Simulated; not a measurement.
# Si7Ge: input, output and frames of a trajectory

Computed with DFT PBE, scalar-relativistic, plane waves, PAW. The runs took a 420 eV cutoff, a shifted (0.5, 0.5, 0.5 steps) 2×2×2 mesh and Fermi–Dirac smearing (0.039 eV). The mesh is coarse. No spin polarisation.

16 atoms, starting at 1.01 times the perfect crystal's volume (space group P-43m, the cell as given, not relaxed at this level); constant energy, velocities drawn at 450 K, fixed cell; 52 steps of 1.5 fs. The run is short and not equilibrated.

The calculation finished and met its thresholds.

Command:
```bash
dft run input.yaml --threads 4 --pin off --max-ram 5120MiB --backend cpu --events-out ev --progress --plain --runs-dir out
```

Input:
```yaml
crystal:
  lattice:
    - [-5.4835526621, 5.4835526621, 0.0]
    - [0.0, 5.4835526621, -5.4835526621]
    - [-5.4835526621, 0.0, -5.4835526621]
  atoms:
    - { symbol: Si, position: [0.626307605, 0.626307605, 0.121077185] }
    - { symbol: Si, position: [0.126307605, 0.126307605, 0.621077185] }
    - { symbol: Si, position: [0.0, 0.5, 0.0] }
    - { symbol: Si, position: [0.5, 0.0, 0.5] }
    - { symbol: Si, position: [0.5, 0.0, 0.0] }
    - { symbol: Si, position: [0.0, 0.5, 0.5] }
    - { symbol: Si, position: [0.5, 0.5, 0.0] }
    - { symbol: Si, position: [0.0, 0.0, 0.5] }
    - { symbol: Si, position: [0.626307605, 0.626307605, 0.626307605] }
    - { symbol: Si, position: [0.126307605, 0.126307605, 0.126307605] }
    - { symbol: Si, position: [0.626307605, 0.121077185, 0.626307605] }
    - { symbol: Si, position: [0.126307605, 0.621077185, 0.126307605] }
    - { symbol: Si, position: [0.121077185, 0.626307605, 0.626307605] }
    - { symbol: Si, position: [0.621077185, 0.126307605, 0.126307605] }
    - { symbol: Ge, position: [0.5, 0.5, 0.5] }
    - { symbol: Ge, position: [0.0, 0.0, 0.0] }
basis:
  ecutwfc: 420
kpoints:
  mp_grid: { grid: [2, 2, 2], shift: [0.5, 0.5, 0.5] }
hamiltonian:
  xc: pbe
scf:
  occupations: { method: fermi_dirac, width: 0.0388 }
  lower_state_search: "off"
  convergence: { dr2_threshold: 1.0e-07 }
output:
  forces: true
  stress: true
md:
  timestep: 1.5
  n_steps: 52
  ensemble: nve
  temperature: 450.0
  initial_velocities: maxwell_boltzmann
  seed: 60175
```

Output (its end):
```
...
  k-point 1: bands = ["-17.7746", "-17.7606", "-17.7491", "-17.7324", "-17.7305", "-17.7147", "-17.7101", "-17.7062", "-17.6842", "-17.6817", "-4.8916", "-4.3975", "-3.8227", "-3.5507", "-3.2984", "-2.6514", "-2.2743", "-2.0661", "-0.6760", "-0.5093", "-0.3520", "0.4647", "0.6582", "1.3367", "1.6816", "2.3254", "2.3505", "2.4517", "3.0575", "3.1102", "3.1630", "3.4681", "3.5233", "3.7135", "4.0684", "4.2384", "4.3834", "4.5405", "4.6055", "5.1634", "5.2189", "5.7145", "7.7981", "8.2587", "8.5174", "8.6663", "8.7735", "8.9430", "9.1576", "9.2390", "9.3404", "9.7332", "9.9332", "9.9570", "10.0506", "10.3784", "10.6313", "10.6757"]
  k-point 2: bands = ["-17.7746", "-17.7606", "-17.7491", "-17.7324", "-17.7305", "-17.7147", "-17.7101", "-17.7062", "-17.6842", "-17.6817", "-4.9042", "-4.4084", "-3.8060", "-3.5093", "-3.2973", "-2.6617", "-2.2576", "-2.0705", "-0.7196", "-0.5638", "-0.3159", "0.3968", "0.5592", "1.3171", "1.7845", "2.3710", "2.4293", "2.5247", "3.0957", "3.1053", "3.2226", "3.4626", "3.5185", "3.8135", "4.0774", "4.1777", "4.4069", "4.5049", "4.5694", "5.1228", "5.1734", "5.6578", "7.6903", "8.1375", "8.5096", "8.6225", "8.7059", "8.9080", "9.1576", "9.2358", "9.3252", "9.7831", "9.9279", "10.0222", "10.1012", "10.3150", "10.6519", "10.7284"]
  k-point 3: bands = ["-17.7746", "-17.7606", "-17.7491", "-17.7324", "-17.7305", "-17.7147", "-17.7101", "-17.7062", "-17.6842", "-17.6817", "-4.8861", "-4.4226", "-3.8288", "-3.4623", "-3.3540", "-2.6639", "-2.2115", "-2.0998", "-0.6959", "-0.5173", "-0.3507", "0.4038", "0.6277", "1.3231", "1.7348", "2.3454", "2.3853", "2.4990", "3.0200", "3.1484", "3.1866", "3.4653", "3.5252", "3.7486", "4.0828", "4.2113", "4.3474", "4.5359", "4.6102", "5.1484", "5.2156", "5.7074", "7.7305", "8.1856", "8.5135", "8.6426", "8.8151", "8.9259", "9.1479", "9.2311", "9.3261", "9.6927", "9.9430", "10.0107", "10.0886", "10.3649", "10.6205", "10.7258"]
--- MD trajectory: 52 steps, t = 0.0 → 78.0 fs ---
  final state: T = 219.8 K   F+E_penalty+E_count = -17490.70544427 eV   E_kin = 0.426194 eV
  conserved energy: peak-to-peak 2.344e-3 eV (1.465e-4 eV/atom) over 78.0 fs
```

Frames along the run (Å, eV/Å; dE is the potential energy from the first frame):

```xyz
16
Lattice="-5.484 5.484 0.000 0.000 5.484 -5.484 -5.484 0.000 -5.484" Properties=species:S:1:pos:R:3:forces:R:3 pbc="T T T" time_fs=0.00 dE_eV=0.0000 T_K=450
Si   -4.098    6.869   -4.098    0.010    0.034    0.010
Si   -4.098    1.385   -4.098    0.010    0.034    0.010
Si    0.000    2.742   -2.742    0.029   -0.016    0.015
Si   -5.484    2.742   -2.742    0.029   -0.015    0.016
Si   -2.742    2.742    0.000    0.015   -0.015    0.029
Si   -2.742    2.742   -5.484    0.016   -0.015    0.029
Si   -2.742    5.484   -2.742    0.015   -0.029    0.015
Si   -2.742    0.000   -2.742    0.015   -0.029    0.015
Si   -6.869    6.869   -6.869   -0.057    0.057   -0.057
Si   -1.385    1.385   -1.385   -0.057    0.057   -0.057
Si   -6.869    4.098   -4.098   -0.034   -0.010    0.010
Si   -1.385    4.098   -4.098   -0.034   -0.010    0.010
Si   -4.098    4.098   -6.869    0.010   -0.010   -0.034
Si   -4.098    4.098   -1.385    0.010   -0.010   -0.034
Ge   -5.484    5.484   -5.484    0.012   -0.012    0.012
Ge    0.000    0.000    0.000    0.012   -0.012    0.012
16
Lattice="-5.484 5.484 0.000 0.000 5.484 -5.484 -5.484 0.000 -5.484" Properties=species:S:1:pos:R:3:forces:R:3 pbc="T T T" time_fs=6.00 dE_eV=0.1540 T_K=371
Si   -4.098    6.872   -4.087   -0.041    0.210   -0.259
Si   -4.054    1.392   -4.103   -0.389    0.111   -0.247
Si    0.000    2.730   -2.715   -0.083   -0.105   -0.278
Si   -5.469    2.759   -2.797   -0.146   -0.295    0.744
Si   -2.719    2.742   -0.011   -0.322   -0.109    0.177
Si   -2.717    2.778   -5.477   -0.242   -0.718   -0.356
Si   -2.764    5.491   -2.765    0.176   -0.352    0.406
Si   -2.753    0.004   -2.754    0.213   -0.222    0.453
Si   -6.885    6.848   -6.861    0.307    0.443   -0.466
Si   -1.358    1.376   -1.352   -0.530    0.047   -0.601
Si   -6.885    4.099   -4.113    0.058    0.108    0.154
Si   -1.406    4.060   -4.100    0.515    0.741    0.322
Si   -4.106    4.060   -6.869    0.063    0.683    0.089
Si   -4.103    4.104   -1.359    0.021   -0.109   -0.591
Ge   -5.492    5.485   -5.464    0.157   -0.088   -0.268
Ge   -0.006    0.013   -0.016    0.244   -0.346    0.720
16
Lattice="-5.484 5.484 0.000 0.000 5.484 -5.484 -5.484 0.000 -5.484" Properties=species:S:1:pos:R:3:forces:R:3 pbc="T T T" time_fs=13.50 dE_eV=0.5508 T_K=167
Si   -4.099    6.880   -4.078   -0.096    0.316   -0.493
Si   -4.005    1.403   -4.113   -0.782    0.153   -0.423
Si   -0.001    2.714   -2.687   -0.180   -0.137   -0.581
Si   -5.453    2.776   -2.854   -0.249   -0.484    1.314
Si   -2.697    2.741   -0.022   -0.665   -0.149    0.266
Si   -2.691    2.809   -5.475   -0.501   -1.342   -0.798
Si   -2.788    5.495   -2.787    0.366   -0.599    0.766
Si   -2.762    0.006   -2.762    0.345   -0.391    0.786
Si   -6.900    6.830   -6.858    0.585    0.679   -0.751
Si   -1.333    1.365   -1.321   -1.022    0.111   -1.119
Si   -6.904    4.102   -4.128    0.175    0.182    0.343
Si   -1.422    4.025   -4.095    1.029    1.423    0.674
Si   -4.114    4.024   -6.868    0.123    1.287    0.236
Si   -4.109    4.109   -1.336    0.029   -0.229   -1.062
Ge   -5.501    5.486   -5.442    0.272   -0.096   -0.573
Ge   -0.012    0.026   -0.030    0.573   -0.724    1.415
16
Lattice="-5.484 5.484 0.000 0.000 5.484 -5.484 -5.484 0.000 -5.484" Properties=species:S:1:pos:R:3:forces:R:3 pbc="T T T" time_fs=19.50 dE_eV=0.7124 T_K=84
Si   -4.100    6.891   -4.077   -0.082    0.240   -0.529
Si   -3.976    1.413   -4.126   -0.950    0.057   -0.372
Si   -0.004    2.699   -2.673   -0.151   -0.029   -0.687
Si   -5.443    2.783   -2.881   -0.298   -0.535    1.458
Si   -2.689    2.738   -0.026   -0.818   -0.102    0.258
Si   -2.676    2.817   -5.484   -0.447   -1.371   -0.847
Si   -2.802    5.489   -2.795    0.448   -0.569    0.852
Si   -2.765    0.002   -2.757    0.300   -0.372    0.792
Si   -6.904    6.825   -6.867    0.703    0.676   -0.820
Si   -1.327    1.358   -1.311   -1.211    0.114   -1.258
Si   -6.917    4.107   -4.136    0.257    0.142    0.470
Si   -1.421    4.017   -4.083    1.077    1.519    0.632
Si   -4.119    4.013   -6.863    0.100    1.441    0.288
Si   -4.113    4.110   -1.333    0.010   -0.299   -1.156
Ge   -5.507    5.486   -5.427    0.307   -0.028   -0.764
Ge   -0.013    0.032   -0.034    0.753   -0.884    1.683
16
Lattice="-5.484 5.484 0.000 0.000 5.484 -5.484 -5.484 0.000 -5.484" Properties=species:S:1:pos:R:3:forces:R:3 pbc="T T T" time_fs=25.50 dE_eV=0.6189 T_K=132
Si   -4.103    6.904   -4.082   -0.014    0.022   -0.416
Si   -3.959    1.424   -4.144   -0.981   -0.150   -0.165
Si   -0.009    2.683   -2.666   -0.022    0.196   -0.643
Si   -5.437    2.784   -2.890   -0.334   -0.524    1.339
Si   -2.690    2.734   -0.028   -0.826    0.008    0.193
Si   -2.667    2.808   -5.503   -0.162   -0.968   -0.570
Si   -2.811    5.477   -2.792    0.457   -0.327    0.733
Si   -2.765   -0.007   -2.743    0.136   -0.213    0.565
Si   -6.899    6.827   -6.885    0.743    0.531   -0.763
Si   -1.336    1.352   -1.317   -1.141    0.023   -1.088
Si   -6.927    4.114   -4.138    0.310    0.014    0.538
Si   -1.407    4.026   -4.063    0.797    1.203    0.249
Si   -4.123    4.019   -6.856    0.002    1.275    0.268
Si   -4.117    4.107   -1.343   -0.042   -0.327   -0.975
Ge   -5.511    5.487   -5.415    0.297    0.089   -0.893
Ge   -0.011    0.035   -0.030    0.779   -0.850    1.629
16
Lattice="-5.484 5.484 0.000 0.000 5.484 -5.484 -5.484 0.000 -5.484" Properties=species:S:1:pos:R:3:forces:R:3 pbc="T T T" time_fs=33.00 dE_eV=0.3551 T_K=267
Si   -4.107    6.920   -4.095    0.074   -0.342   -0.126
Si   -3.955    1.435   -4.169   -0.851   -0.415    0.190
Si   -0.015    2.668   -2.669    0.173    0.520   -0.425
Si   -5.436    2.775   -2.880   -0.331   -0.444    0.866
Si   -2.705    2.730   -0.027   -0.624    0.190    0.049
Si   -2.657    2.781   -5.537    0.201   -0.179   -0.051
Si   -2.815    5.457   -2.776    0.428    0.148    0.355
Si   -2.763   -0.020   -2.717   -0.154    0.047    0.056
Si   -6.881    6.840   -6.921    0.650    0.204   -0.509
Si   -1.366    1.344   -1.342   -0.703   -0.101   -0.528
Si   -6.934    4.122   -4.131    0.314   -0.210    0.512
Si   -1.377    4.058   -4.035    0.270    0.508   -0.368
Si   -4.128    4.048   -6.842   -0.132    0.697    0.192
Si   -4.123    4.098   -1.372   -0.136   -0.288   -0.425
Ge   -5.515    5.488   -5.407    0.219    0.259   -0.942
Ge   -0.004    0.033   -0.015    0.602   -0.593    1.154
16
Lattice="-5.484 5.484 0.000 0.000 5.484 -5.484 -5.484 0.000 -5.484" Properties=species:S:1:pos:R:3:forces:R:3 pbc="T T T" time_fs=39.00 dE_eV=0.2474 T_K=323
Si   -4.108    6.929   -4.108    0.098   -0.584    0.152
Si   -3.964    1.438   -4.187   -0.615   -0.499    0.430
Si   -0.018    2.663   -2.677    0.255    0.689   -0.187
Si   -5.439    2.762   -2.859   -0.245   -0.319    0.288
Si   -2.726    2.728   -0.026   -0.335    0.311   -0.092
Si   -2.647    2.757   -5.565    0.307    0.397    0.301
Si   -2.812    5.443   -2.758    0.410    0.507   -0.027
Si   -2.762   -0.031   -2.694   -0.388    0.183   -0.417
Si   -6.857    6.853   -6.957    0.412   -0.126   -0.139
Si   -1.400    1.337   -1.369   -0.169   -0.055    0.037
Si   -6.935    4.125   -4.119    0.266   -0.369    0.400
Si   -1.348    4.091   -4.016   -0.117   -0.069   -0.708
Si   -4.133    4.081   -6.828   -0.164    0.072    0.123
Si   -4.129    4.087   -1.401   -0.187   -0.182    0.147
Ge   -5.517    5.490   -5.405    0.102    0.376   -0.874
Ge    0.005    0.028    0.004    0.372   -0.334    0.567
16
Lattice="-5.484 5.484 0.000 0.000 5.484 -5.484 -5.484 0.000 -5.484" Properties=species:S:1:pos:R:3:forces:R:3 pbc="T T T" time_fs=45.00 dE_eV=0.3057 T_K=293
Si   -4.109    6.931   -4.119    0.087   -0.697    0.402
Si   -3.979    1.435   -4.199   -0.272   -0.420    0.561
Si   -0.018    2.666   -2.688    0.242    0.712    0.051
Si   -5.445    2.745   -2.835   -0.054   -0.119   -0.369
Si   -2.752    2.731   -0.025   -0.005    0.360   -0.205
Si   -2.634    2.737   -5.589    0.245    0.776    0.553
Si   -2.803    5.434   -2.740    0.375    0.712   -0.371
Si   -2.767   -0.040   -2.677   -0.572    0.214   -0.827
Si   -6.828    6.864   -6.995    0.016   -0.468    0.368
Si   -1.436    1.330   -1.397    0.397    0.150    0.544
Si   -6.933    4.125   -4.102    0.182   -0.454    0.217
Si   -1.321    4.124   -4.007   -0.440   -0.557   -0.834
Si   -4.141    4.115   -6.812   -0.102   -0.547    0.036
Si   -4.138    4.074   -1.429   -0.166    0.004    0.662
Ge   -5.518    5.494   -5.408   -0.059    0.442   -0.707
Ge    0.016    0.021    0.025    0.129   -0.110   -0.081
16
Lattice="-5.484 5.484 0.000 0.000 5.484 -5.484 -5.484 0.000 -5.484" Properties=species:S:1:pos:R:3:forces:R:3 pbc="T T T" time_fs=52.50 dE_eV=0.5029 T_K=191
Si   -4.108    6.922   -4.126    0.076   -0.596    0.588
Si   -4.003    1.425   -4.205    0.234   -0.150    0.556
Si   -0.013    2.682   -2.700    0.140    0.534    0.287
Si   -5.454    2.722   -2.812    0.286    0.213   -1.057
Si   -2.783    2.740   -0.028    0.349    0.270   -0.216
Si   -2.613    2.725   -5.609    0.045    0.921    0.739
Si   -2.787    5.436   -2.725    0.230    0.652   -0.628
Si   -2.783   -0.047   -2.669   -0.632    0.187   -1.067
Si   -6.793    6.870   -7.034   -0.573   -0.792    1.046
Si   -1.474    1.324   -1.421    0.931    0.442    0.916
Si   -6.928    4.116   -4.077    0.042   -0.419   -0.085
Si   -1.295    4.154   -4.009   -0.757   -0.976   -0.746
Si   -4.151    4.147   -6.792    0.072   -1.112   -0.119
Si   -4.151    4.058   -1.452   -0.022    0.326    1.007
Ge   -5.520    5.502   -5.416   -0.279    0.415   -0.395
Ge    0.031    0.012    0.051   -0.142    0.085   -0.826
16
Lattice="-5.484 5.484 0.000 0.000 5.484 -5.484 -5.484 0.000 -5.484" Properties=species:S:1:pos:R:3:forces:R:3 pbc="T T T" time_fs=58.50 dE_eV=0.5999 T_K=142
Si   -4.107    6.906   -4.123    0.084   -0.330    0.589
Si   -4.020    1.414   -4.202    0.598    0.106    0.429
Si   -0.008    2.702   -2.706    0.045    0.265    0.393
Si   -5.457    2.707   -2.807    0.485    0.420   -1.255
Si   -2.804    2.751   -0.033    0.534    0.080   -0.086
Si   -2.596    2.728   -5.616   -0.135    0.804    0.785
Si   -2.770    5.446   -2.721    0.021    0.368   -0.668
Si   -2.804   -0.050   -2.678   -0.467    0.195   -0.937
Si   -6.772    6.864   -7.052   -0.887   -0.799    1.402
Si   -1.492    1.324   -1.428    1.087    0.518    0.927
Si   -6.922    4.103   -4.057   -0.087   -0.276   -0.353
Si   -1.284    4.165   -4.021   -0.911   -1.115   -0.564
Si   -4.159    4.159   -6.778    0.228   -1.285   -0.254
Si   -4.162    4.049   -1.456    0.132    0.576    0.971
Ge   -5.523    5.510   -5.424   -0.405    0.282   -0.110
Ge    0.042    0.005    0.068   -0.323    0.192   -1.268
16
Lattice="-5.484 5.484 0.000 0.000 5.484 -5.484 -5.484 0.000 -5.484" Properties=species:S:1:pos:R:3:forces:R:3 pbc="T T T" time_fs=64.50 dE_eV=0.5689 T_K=157
Si   -4.104    6.886   -4.113    0.075    0.040    0.460
Si   -4.029    1.405   -4.194    0.827    0.321    0.196
Si   -0.002    2.726   -2.708   -0.043   -0.069    0.411
Si   -5.454    2.696   -2.817    0.475    0.455   -0.999
Si   -2.818    2.763   -0.040    0.628   -0.168    0.127
Si   -2.580    2.741   -5.612   -0.300    0.519    0.723
Si   -2.753    5.461   -2.725   -0.217   -0.034   -0.576
Si   -2.831   -0.051   -2.698   -0.116    0.217   -0.536
Si   -6.762    6.848   -7.053   -0.896   -0.466    1.412
Si   -1.497    1.331   -1.425    0.999    0.407    0.716
Si   -6.918    4.087   -4.043   -0.219   -0.055   -0.597
Si   -1.285    4.163   -4.040   -0.914   -1.047   -0.337
Si   -4.164    4.154   -6.767    0.340   -1.163   -0.354
Si   -4.172    4.047   -1.450    0.255    0.721    0.689
Ge   -5.528    5.520   -5.433   -0.419    0.042    0.163
Ge    0.051   -0.001    0.078   -0.476    0.280   -1.497
16
Lattice="-5.484 5.484 0.000 0.000 5.484 -5.484 -5.484 0.000 -5.484" Properties=species:S:1:pos:R:3:forces:R:3 pbc="T T T" time_fs=72.00 dE_eV=0.4607 T_K=213
Si   -4.100    6.862   -4.093   -0.011    0.503    0.168
Si   -4.026    1.399   -4.181    0.837    0.470   -0.206
Si    0.005    2.754   -2.703   -0.153   -0.493    0.301
Si   -5.443    2.691   -2.846    0.201    0.325   -0.192
Si   -2.825    2.775   -0.045    0.618   -0.439    0.377
Si   -2.566    2.766   -5.596   -0.487   -0.022    0.466
Si   -2.736    5.478   -2.740   -0.427   -0.523   -0.317
Si   -2.865   -0.048   -2.731    0.463    0.143    0.168
Si   -6.764    6.822   -7.031   -0.599    0.267    0.941
Si   -1.486    1.346   -1.408    0.685    0.126    0.306
Si   -6.917    4.067   -4.035   -0.342    0.262   -0.790
Si   -1.301    4.143   -4.069   -0.632   -0.658    0.006
Si   -4.165    4.130   -6.759    0.368   -0.641   -0.383
Si   -4.180    4.058   -1.430    0.348    0.660    0.128
Ge   -5.537    5.533   -5.443   -0.233   -0.371    0.462
Ge    0.060   -0.006    0.081   -0.634    0.391   -1.437
16
Lattice="-5.484 5.484 0.000 0.000 5.484 -5.484 -5.484 0.000 -5.484" Properties=species:S:1:pos:R:3:forces:R:3 pbc="T T T" time_fs=78.00 dE_eV=0.4472 T_K=220
Si   -4.096    6.849   -4.075   -0.136    0.758   -0.098
Si   -4.012    1.400   -4.173    0.621    0.481   -0.509
Si    0.008    2.769   -2.694   -0.244   -0.756    0.127
Si   -5.431    2.691   -2.873   -0.079    0.237    0.518
Si   -2.821    2.778   -0.044    0.495   -0.546    0.455
Si   -2.561    2.786   -5.577   -0.631   -0.528    0.116
Si   -2.728    5.485   -2.756   -0.451   -0.759   -0.025
Si   -2.887   -0.044   -2.756    0.899   -0.017    0.701
Si   -6.774    6.804   -7.000   -0.357    0.801    0.340
Si   -1.467    1.360   -1.390    0.384   -0.109   -0.010
Si   -6.921    4.053   -4.039   -0.346    0.472   -0.789
Si   -1.323    4.117   -4.093   -0.185   -0.158    0.344
Si   -4.160    4.101   -6.757    0.301   -0.055   -0.331
Si   -4.181    4.075   -1.411    0.412    0.410   -0.335
Ge   -5.546    5.541   -5.449    0.041   -0.713    0.653
Ge    0.063   -0.008    0.076   -0.722    0.480   -1.157
```

Wall times with 16 atoms in the input: PBE single point, 2.4 s; PBE dynamics run, 76 s. They ran on 4 threads (processor not recorded). The times give a sense of scale, and aren't a controlled comparison. The program was a development build.
